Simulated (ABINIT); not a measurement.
Crystal: CuAu3.

```xyz
4
Lattice="3.9800 0.0000 0.0000 0.0000 3.9800 0.0000 0.0000 0.0000 3.9800" Properties=species:S:1:pos:R:3 pbc="T T T"
Au    1.9900    1.9900    0.0000
Au    1.9900    0.0000    1.9900
Au    0.0000    1.9900    1.9900
Cu    0.0000    0.0000    0.0000
```

* Program: ABINIT 10.8.3 (patched build)
* Task: single point
* Functional: PBE
* Potentials or basis: JTH PAW PBE v2.0
* Cutoff: 707 eV
* k mesh: 7 × 7 × 7
* Occupations: fermi-dirac, width 0.05 eV
* Spin: no spin polarisation

On this cell: pressure 8.0 GPa; largest force zero by symmetry; band gap on the k mesh none (metal or under the smearing width).

The same run follows on a disturbed copy (atoms moved at random, drawn with an rms of 0.05 Å):

```
Au Cu
1.0
     3.98000    0.00000    0.00000
     0.00000    3.98000    0.00000
     0.00000    0.00000    3.98000
Au Cu
3 1
Direct
  0.52201 0.49983 0.99671
  0.49135 0.99340 0.49211
  0.00488 0.49655 0.48390
  0.00104 0.00460 0.00834
```

What changes?

The energy (extrapolated to zero smearing) moves by +13.0 meV/atom; pressure 8.7 GPa; largest force 0.693 eV/Å; band gap on the k mesh none (metal or under the smearing width).

Forces on the atoms (eV/Å):
```
Au  -0.477 -0.099 -0.493
Au   0.275  0.217  0.315
Au   0.113 -0.020  0.524
Cu   0.089 -0.099 -0.346
```

Stress tensor (GPa, compression positive):
```
 8.70 -0.12  0.48
-0.12  8.69  0.14
 0.48  0.14  8.68
```

Cost: of two timed runs behind this (PBE single point; inputs of 4 atoms), the shorter took 83 s of wall time and the longer 15 min, on one thread of Intel Xeon 6975P-C (Granite Rapids). Launch command: `abinit run.abi > log 2>&1`. The hosts were shared, so the times are rough.
